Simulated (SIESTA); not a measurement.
The system is SrNbO3.

```
Nb Sr O
1.0
     4.06969    0.00000    0.00000
     0.00000    4.06969    0.00000
     0.00000    0.00000    4.06969
Nb Sr O
1 1 3
Direct
  0.00000 0.00000 0.00000
  0.50000 0.50000 0.50000
  0.50000 0.00000 0.00000
  0.00000 0.00000 0.50000
  0.00000 0.50000 0.00000
```

The cell comes from a database or a generator and needn't be the stable form of this composition.

- Program: SIESTA 5.4.2
- Task: single point
- Functional: PBEsol
- Potentials or basis: PseudoDojo 0.4 standard (PBEsol files)
- Basis: DZP (energy shift 0.003 Ry; two zetas on semicore shells; d shell added on Sr)
- Grid cutoff: 800 Ry
- Energy shift: 0.003 Ry
- k mesh: 7 × 7 × 7
- Occupations: fermi-dirac, width 0.05 eV
- Spin: no spin polarisation

On this cell: pressure -3.2 GPa; largest force zero by symmetry; band gap on the k mesh none (metal or under the smearing width).

The same run follows on a disturbed copy (atoms moved at random, drawn with an rms of 0.05 Å):

```
CELL_PARAMETERS angstrom
4.06969 0.00000 0.00000
0.00000 4.06969 0.00000
0.00000 0.00000 4.06969
ATOMIC_POSITIONS crystal
Nb 0.00085 0.99065 0.00649
Sr 0.50079 0.51509 0.49518
O 0.50953 0.98496 0.00450
O 0.99426 0.99784 0.50332
O 0.98366 0.50068 0.98868
```

Problem. What changes?

Solution. The energy (extrapolated to zero smearing) moves by +16.2 meV/atom; pressure -2.8 GPa; largest force 1.006 eV/Å; band gap on the k mesh none (metal or under the smearing width).

Forces on the atoms (eV/Å):
```
Nb   0.132  0.777 -0.550
Sr   0.078 -0.172  0.134
O   -0.987  0.178  0.067
O    0.289 -0.073 -0.017
O    0.487 -0.708  0.367
```

Stress tensor (GPa, compression positive):
```
-2.79 -0.05  0.00
-0.05 -2.67 -0.06
 0.00 -0.06 -2.99
```

Caveats: the basis of atomic orbitals isn't converged, which shifts pressures, moduli and gaps; an odd number of electrons without spin polarisation forces a metal; a magnetic or distorted state may lie lower.

Cost: two timed runs behind this (PBEsol single point; inputs of 5 atoms) needed 2.1 min of wall time each, on one thread of Arm Neoverse V1. Launch command of the longer: `siesta < SrNbO3.fdf > SrNbO3.out 2>&1`. The hosts were shared with other jobs.
